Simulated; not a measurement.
Crystal: YN.

```
Y N
1.0
     0.00000    2.43850    2.43850
     2.43850    0.00000    2.43850
     2.43850    2.43850    0.00000
Y N
1 1
Direct
  0.00000 0.00000 0.00000
  0.50000 0.50000 0.50000
```

| Quantity | Value |
| --- | --- |
| Program | unnamed code |
| Task | relaxation of cell and atoms |
| Functional | PBEsol0 |
| Potentials or basis | built-in PAW |
| Cutoff | 420 eV (not typed: the program's choice for these potentials) |
| k mesh | 5 × 5 × 5 |
| Occupations | fermi-dirac, width 0.05 eV |
| Spin | no spin polarisation |

At the start: volume 14.50 Å³/atom.

How do energy, volume and symmetry change on relaxing?

It ends after 4 steps and the volume is 14.28 Å³/atom (-1.5 %); space group Fm-3m (No. 225, to 0.05 Å).

Step by step:
| step | energy change (eV) | largest force (eV/Å) | volume (Å³) |
| --- | --- | --- | --- |
| 1 | 0.0000 | 0.0000 | 29.00 |
| 2 | -0.0046 | 0.0000 | 28.56 |
| 3 | -0.0046 | 0.0000 | 28.55 |
| 4 | -0.0041 | 0.0000 | 28.55 |

Final structure:
```
Y N
1.0
     0.00000    2.42587    2.42587
     2.42587    0.00000    2.42587
     2.42587    2.42587    0.00000
Y N
1 1
Direct
  0.00000 0.00000 0.00000
  0.50000 0.50000 0.50000
```

Caveat: the k mesh is coarse (spacing up to 0.45 Å⁻¹), so the values aren't converged, least of all with exact exchange; the plane-wave basis is chosen anew once the cell has moved, so the energies of steps on either side of that aren't comparable; the PAW data sets come from PBE, with cores solved anew for the run's functional, which leaves a small shift of forces and pressure.

The PBEsol0 cell relaxation behind this (2 atoms in its input) needed 1.7 min of wall time on one NVIDIA H100 GPU, with 2 threads of AMD EPYC 7R13 (Zen 3). The host was shared, and the program was a development build.
